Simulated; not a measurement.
**AlN: Zn on an Al site**

What does a Zn on an Al site cost in AlN, and how do its neighbours move? It is set in a cell of 64 host atoms, in the charges 0, -1.

The COD entry's cell or inner coordinates are ideal or old and differ from later refinements, so a difference from it is no clean test against experiment.

Program: an electronic-structure code. Level of theory: DFT PBE, scalar-relativistic, plane waves, PAW. These are calculated values, not measurements.

1 further run of the same task is left out (set aside as unsound or not needed).

**1. The system as given**

It takes space group P6_3mc (No. 186, hexagonal). Conventional cell: a = 3.130 Å, b = 3.130 Å, c = 5.018 Å, α = 90.00°, β = 90.00°, γ = 120.00°. Around Al (site symmetry 3m) lie 4 N at 1.90 to 1.91 Å. N (site symmetry 3m) is surrounded by 4 Al at 1.90 to 1.91 Å.

As a file:

```
CELL_PARAMETERS angstrom
3.13025 0.00000 0.00000
-1.56512 2.71087 0.00000
0.00000 0.00000 5.01796
ATOMIC_POSITIONS crystal
Al 0.33333 0.66667 0.99923
Al 0.66667 0.33333 0.49923
N 0.33333 0.66667 0.38077
N 0.66667 0.33333 0.88077
```

This cell was relaxed beforehand with the same method: volume 10.65 Å³/atom, gap on the mesh 4.03 eV.

The host's static dielectric tensor, from an earlier linear-response run, has a mean of 8.81.

The perfect supercell (rows 1 -2 1; -1 2 1; -3 -2 -1 in vectors of this cell) comes from an earlier run at this level (64 atoms, E(σ→0) -29576.1263 eV, gap 4.77 eV on its own mesh).

**2. Making the defect**

The atom at (0.583, 0.125, 0.708) of the supercell is replaced. A small random displacement (spread 0.05 Å) lets the symmetry of the site break. Its neighbours are 3 N at 1.90 Å, 1 N at 1.92 Å.

**3. Relaxing the defect, charge 0**

Input file input.yaml:

```yaml
crystal:
  lattice:
    - [6.2604911354, -5.4217443635, 5.0179604225]
    - [-6.2604911354, 5.4217443635, 5.0179604225]
    - [-6.2604911354, -5.4217443635, -5.0179604225]
  atoms:
    - { symbol: Zn, position: [0.5817886362, 0.1211788097, 0.7138482034], spin: 0.2 }
    - { symbol: Al, position: [0.3329476564, 0.2496143231, 0.5833333333] }
    - { symbol: Al, position: [0.0829476564, 0.6246143231, 0.7083333333] }
    - { symbol: Al, position: [0.8329476564, 0.7496143231, 0.5833333333] }
    - { symbol: Al, position: [0.5829476564, 0.8746143231, 0.4583333333] }
    - { symbol: Al, position: [0.0829476564, 0.3746143231, 0.4583333333] }
    - { symbol: Al, position: [0.3329476564, 0.9996143231, 0.3333333333] }
    - { symbol: Al, position: [0.8329476564, 0.4996143231, 0.3333333333] }
    - { symbol: Al, position: [0.5829476564, 0.6246143231, 0.2083333333] }
    - { symbol: Al, position: [0.0829476564, 0.1246143231, 0.2083333333] }
    - { symbol: Al, position: [0.3329476564, 0.7496143231, 0.0833333333] }
    - { symbol: Al, position: [0.8329476564, 0.2496143231, 0.0833333333] }
    - { symbol: Al, position: [0.5829476564, 0.3746143231, 0.9583333333] }
    - { symbol: Al, position: [0.0829476564, 0.8746143231, 0.9583333333] }
    - { symbol: Al, position: [0.3329476564, 0.4996143231, 0.8333333333] }
    - { symbol: Al, position: [0.8329476564, 0.9996143231, 0.8333333333] }
    - { symbol: Al, position: [0.4162809898, 0.7496143231, 0.6666666667] }
    - { symbol: Al, position: [0.1662809898, 0.8746143231, 0.5416666667] }
    - { symbol: Al, position: [0.9162809898, 0.2496143231, 0.6666666667] }
    - { symbol: Al, position: [0.6662809898, 0.3746143231, 0.5416666667] }
    - { symbol: Al, position: [0.4162809898, 0.4996143231, 0.4166666667] }
    - { symbol: Al, position: [0.9162809898, 0.9996143231, 0.4166666667] }
    - { symbol: Al, position: [0.1662809898, 0.6246143231, 0.2916666667] }
    - { symbol: Al, position: [0.6662809898, 0.1246143231, 0.2916666667] }
    - { symbol: Al, position: [0.4162809898, 0.2496143231, 0.1666666667] }
    - { symbol: Al, position: [0.9162809898, 0.7496143231, 0.1666666667] }
    - { symbol: Al, position: [0.1662809898, 0.3746143231, 0.0416666667] }
    - { symbol: Al, position: [0.6662809898, 0.8746143231, 0.0416666667] }
    - { symbol: Al, position: [0.4162809898, 0.9996143231, 0.9166666667] }
    - { symbol: Al, position: [0.9162809898, 0.4996143231, 0.9166666667] }
    - { symbol: Al, position: [0.1662809898, 0.1246143231, 0.7916666667] }
    - { symbol: Al, position: [0.6662809898, 0.6246143231, 0.7916666667] }
    - { symbol: "N", position: [0.2737190102, 0.8153856769, 0.7083333333] }
    - { symbol: "N", position: [0.0237190102, 0.9403856769, 0.5833333333] }
    - { symbol: "N", position: [0.7702141435, 0.3113999917, 0.705280409], spin: 0.2 }
    - { symbol: "N", position: [0.5237190102, 0.4403856769, 0.5833333333] }
    - { symbol: "N", position: [0.2737190102, 0.5653856769, 0.4583333333] }
    - { symbol: "N", position: [0.7737190102, 0.0653856769, 0.4583333333] }
    - { symbol: "N", position: [0.0237190102, 0.6903856769, 0.3333333333] }
    - { symbol: "N", position: [0.5237190102, 0.1903856769, 0.3333333333] }
    - { symbol: "N", position: [0.2737190102, 0.3153856769, 0.2083333333] }
    - { symbol: "N", position: [0.7737190102, 0.8153856769, 0.2083333333] }
    - { symbol: "N", position: [0.0237190102, 0.4403856769, 0.0833333333] }
    - { symbol: "N", position: [0.5237190102, 0.9403856769, 0.0833333333] }
    - { symbol: "N", position: [0.2737190102, 0.0653856769, 0.9583333333] }
    - { symbol: "N", position: [0.7737190102, 0.5653856769, 0.9583333333] }
    - { symbol: "N", position: [0.0237190102, 0.1903856769, 0.8333333333] }
    - { symbol: "N", position: [0.5237190102, 0.6903856769, 0.8333333333] }
    - { symbol: "N", position: [0.6087758649, 0.9448611797, 0.6688304233], spin: 0.2 }
    - { symbol: "N", position: [0.3688038646, 0.0770561749, 0.5453999415], spin: 0.2 }
    - { symbol: "N", position: [0.1070523436, 0.4403856769, 0.6666666667] }
    - { symbol: "N", position: [0.8570523436, 0.5653856769, 0.5416666667] }
    - { symbol: "N", position: [0.6070523436, 0.6903856769, 0.4166666667] }
    - { symbol: "N", position: [0.1070523436, 0.1903856769, 0.4166666667] }
    - { symbol: "N", position: [0.3570523436, 0.8153856769, 0.2916666667] }
    - { symbol: "N", position: [0.8570523436, 0.3153856769, 0.2916666667] }
    - { symbol: "N", position: [0.6070523436, 0.4403856769, 0.1666666667] }
    - { symbol: "N", position: [0.1070523436, 0.9403856769, 0.1666666667] }
    - { symbol: "N", position: [0.3570523436, 0.5653856769, 0.0416666667] }
    - { symbol: "N", position: [0.8570523436, 0.0653856769, 0.0416666667] }
    - { symbol: "N", position: [0.6081860599, 0.1929686677, 0.9234512432], spin: 0.2 }
    - { symbol: "N", position: [0.1070523436, 0.6903856769, 0.9166666667] }
    - { symbol: "N", position: [0.3570523436, 0.3153856769, 0.7916666667] }
    - { symbol: "N", position: [0.8570523436, 0.8153856769, 0.7916666667] }
  host:
    lattice:
      - [3.1302455677, 0.0, 0.0]
      - [-1.5651227839, 2.7108721817, 0.0]
      - [0.0, 0.0, 5.0179604225]
    atoms:
      - { symbol: Al, position: [0.3333333333, 0.6666666667, -0.0007713538] }
      - { symbol: Al, position: [0.6666666667, 0.3333333333, 0.4992286462] }
      - { symbol: "N", position: [0.3333333333, 0.6666666667, 0.3807713538] }
      - { symbol: "N", position: [0.6666666667, 0.3333333333, 0.8807713538] }
basis:
  ecutwfc: 420
  xc_grid: 2
kpoints:
  mp_grid: { grid: [2, 2, 2], shift: [0.5, 0.5, 0.5] }
hamiltonian:
  xc: pbe
scf:
  occupations: { method: gaussian, width: 0.01 }
output:
  forces: true
  stress: false
  eigenvalues: true
  populations: true
  charged_corrections:
    defect_position: [0.58294766, 0.12461432, 0.70833333]
    epsilon: [[8.2947, 0.0, 0.0], [0.0, 8.2947, 0.0], [0.0, 0.0, 9.8376]]
magnetization:
  spin_polarized: true
relax:
  adjacent_minimum: "off"
  f_tol: 0.025
  max_steps: 60
```

Command:

```
$ dft run input.yaml --threads 4 --pin off --max-ram 10240MiB --backend cpu --events-out ev --progress --plain --runs-dir out
```

Further runs follow: charge state -1.

What does the calculation give? Wanted: formation energy, neutral; moment, neutral; nearest atoms after relaxation, one image of each, neutral.

**Answer**, as computed:

| quantity | value |
| --- | --- |
| formation energy, neutral | 4.60 eV |
| moment, neutral | 1.00 μB |
| nearest atoms after relaxation, one image of each, neutral | 3 N at 2.00 Å, 1 N at 2.10 Å |
| level (0/-1) above the valence top | 0.42 eV |

In words: Forming the neutral defect takes 4.60 eV with the elements as reservoirs. The neutral defect changes the cell's moment by 1.00 μB. Among the charges computed the stable one is 0 at the valence top, changing to -1 at 0.42 eV, in a gap of 4.03 eV. The alignment term, up to 0.07 eV here, is marked as doubtful by the program in a cell of this size. Levels are placed in the host's Kohn-Sham gap, which is usually too small at this level and squeezes them. A cell of 64 sites leaves finite-size errors of tenths of an eV, or more where the defect fills or empties host bands. Other minima may exist.

Wall-clock times with 64 atoms in the input, where recorded: PBE single point, 20 s on 4 threads of Arm Neoverse V1; PBE relaxation (2 runs), 44 s to 2.5 min each on 4 threads of AMD EPYC 9R45 (Zen 5). Each time covers all that its run computed. The machines were shared with other jobs. The program was a development build.
